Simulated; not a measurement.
# LaGa2: equation of state

The task here is to estimate one member of a computed series from the others.

Method: DFT PBEsol, scalar-relativistic.

### Starting point

Symmetry: P6/mmm, No. 191, hexagonal system. The conventional cell has a = 4.309 Å, b = 4.309 Å, c = 4.425 Å, α = 90.00°, β = 90.00°, γ = 120.00°. La (site symmetry 6/mmm) has 12 Ga at 3.33 Å in its first shell of neighbours. Around Ga (site symmetry -6m2) lie 3 Ga at 2.49 Å.

Coordinates:

```
La Ga
1.0
     4.30920    0.00000    0.00000
    -2.15460    3.73188    0.00000
     0.00000    0.00000    4.42510
La Ga
1 2
Direct
  0.00000 0.00000 0.00000
  0.66667 0.33333 0.50000
  0.33333 0.66667 0.50000
```

Atoms are numbered in the order of the input: La1, Ga2, Ga3.

The first run:

The input, input.yaml:

```yaml
crystal:
  lattice:
    - [4.2509618507, 0.0, 0.0]
    - [-2.1254809254, 3.6814409532, 0.0]
    - [0.0, 0.0, 4.36529402]
  atoms:
    - { symbol: La, position: [0.0, 0.0, 0.0] }
    - { symbol: Ga, position: [0.6666666667, 0.3333333333, 0.5] }
    - { symbol: Ga, position: [0.3333333333, 0.6666666667, 0.5] }
kpoints:
  mp_grid: { grid: [11, 11, 9] }
  band_path:
    path:
      - [0.0, 0.0, 0.0]
      - [0.5, 0.0, 0.0]
      - [0.3333333333, 0.3333333333, 0.0]
      - [0.0, 0.0, 0.0]
      - [0.0, 0.0, 0.5]
      - [0.5, 0.0, 0.5]
      - [0.3333333333, 0.3333333333, 0.5]
      - [0.0, 0.0, 0.5]
      - [0.5, 0.0, 0.5]
    npoints: 5
scf:
  occupations: { method: fermi_dirac, width: 0.05 }
hamiltonian:
  xc: pbesol
  pseudopotentials: { kind: all_electron, lapw: { basis_error: 0.0005 } }
output:
  forces: true
  stress: true
  eigenvalues: true
```

On the command line:

```sh
$ dft run input.yaml --threads 1 --pin off --max-ram 4096MiB --backend cpu --events-out ev --progress --plain --runs-dir out
```

Among the steps run: Volume × 0.96, LAPW; Volume × 0.96, PAW; Volume × 0.96, crystal datasets; Volume × 0.99, LAPW; Volume × 0.99, PAW; Volume × 0.99, crystal datasets; Volume × 1.02, LAPW; Volume × 1.02, PAW; Volume × 1.02, crystal datasets; Volume × 1.06, LAPW; Volume × 1.06, PAW; Volume × 1.06, crystal datasets.

One of the session's tables, all rows but one given; the rest of the session is left out.

```
          method  volume (Å³/atom)  pressure (GPa)
            LAPW            22.772            1.14
            LAPW            23.483           -1.18
            LAPW            24.195           -3.15
            LAPW            25.144           -5.29
             PAW            22.772            1.10
             PAW            23.483           -1.22
             PAW            24.195               ?
             PAW            25.144           -5.32
crystal datasets            22.772            1.14
crystal datasets            23.483           -1.18
crystal datasets            24.195           -3.15
crystal datasets            25.144           -5.29
```

Q: Estimate the row for PAW, 24.195 from the others.

The run gave: pressure (GPa): -3.18. In the column «pressure (GPa)» it lies between crystal datasets, 25.144 (-5.29) and LAPW, 24.195 (-3.15).

Caveats from the session: Shape and positions are held, so a fully relaxed modulus can be lower. Warnings in the runs' records: gradients without spin orbit, crystal datasets made.

Timing: 12 timed runs behind this (inputs of 3 atoms) took 9.4 to 89 s of wall time each (median 24 s), on one thread of Arm Neoverse V1. The hosts were shared, so the times are rough. The program was a development build.
